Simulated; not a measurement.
## Ti across functionals

```
Ti
1.0
     0.00000    2.03000    2.03000
     2.03000    0.00000    2.03000
     2.03000    2.03000    0.00000
Ti
1
Cartesian
  0.0000 0.0000 0.0000
```

The cell is COD entry 1534878, as deposited and not checked against the literature; nothing was relaxed.

One fixed cell is solved with several functionals by all-electron LAPW, scalar-relativistically. A positive pressure means that the functional wants a larger cell.

Settings: a Γ-centred 15×15×15 k mesh, Fermi–Dirac smearing of 0.05 eV, basis error target 0.25 meV/atom, no spin polarisation.

| setting | P (GPa) | lowest level at Γ above −25 eV, from the valence-band top or, without a gap, the Fermi level (eV) |
| --- | --- | --- |
| PBE | 4.47 | -6.15 |
| LDA | -4.82 | -6.09 |
| PBEsol | -0.25 | -6.16 |
| r²SCAN | 4.39 | -6.58 |

Time and hardware: 4 timed runs behind this needed 8.2 to 11 s of wall time each, on one thread of Arm Neoverse V1 (where recorded). Some hosts were shared with other jobs. The program was a development build.
